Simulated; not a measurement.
Write the native input for the program that does the following.

```yaml
Task: single point
Functional: PBE
Potentials_or_basis: built-in PAW
Cutoff: "420 eV (not typed: the program's choice for these potentials)"
k_mesh: 9 × 9 × 5
Occupations: fermi-dirac, width 0.05 eV
Spin: no spin polarisation
```

CuS:

```
CELL_PARAMETERS angstrom
3.62300 0.00000 0.00000
-1.81150 3.13761 0.00000
0.00000 0.00000 5.32036
ATOMIC_POSITIONS crystal
Cu 0.33333 0.66667 0.98421
S 0.66667 0.33333 0.89165
```

Measurements of this composition are mostly on another form, of space group No. 194.

These files were run (other wordings do the same):

input.yaml

```yaml
crystal:
  lattice:
    - [3.6230013332, 0.0, 0.0]
    - [-1.8115006666, 3.1376111925, 0.0]
    - [0.0, 0.0, 5.320356]
  atoms:
    - { symbol: Cu, position: [0.3333333333, 0.6666666667, 0.984214] }
    - { symbol: S, position: [0.6666666667, 0.3333333333, 0.891646] }
hamiltonian:
  xc: pbe
  pseudopotentials: { kind: paw }
kpoints:
  mp_grid: { grid: [9, 9, 5] }
scf:
  occupations: { method: fermi_dirac, width: 0.05 }
output:
  forces: true
  stress: true
  eigenvalues: true
```

Potentials or basis: built-in PAW.

Launch:

```sh
$ dft run input.yaml --threads 2 --pin off --max-ram 5120MiB --backend cpu --events-out ev --progress --plain --runs-dir out
```

Results of the run:

```json
{
  "Pressure": "1.6 GPa",
  "Largest force": "0.031 eV/Å",
  "Band gap on the k mesh": "none (metal or under the smearing width)"
}
```

Caveat: this functional lacks dispersion, which binds the layers, so the pressure and a relaxed spacing across them are unreliable; the run has no spin polarisation.

It took 1.4 s on 2 threads of Intel(R) Xeon(R) 6975P-C (Granite Rapids) (shared host), peak memory 0.42 GiB.
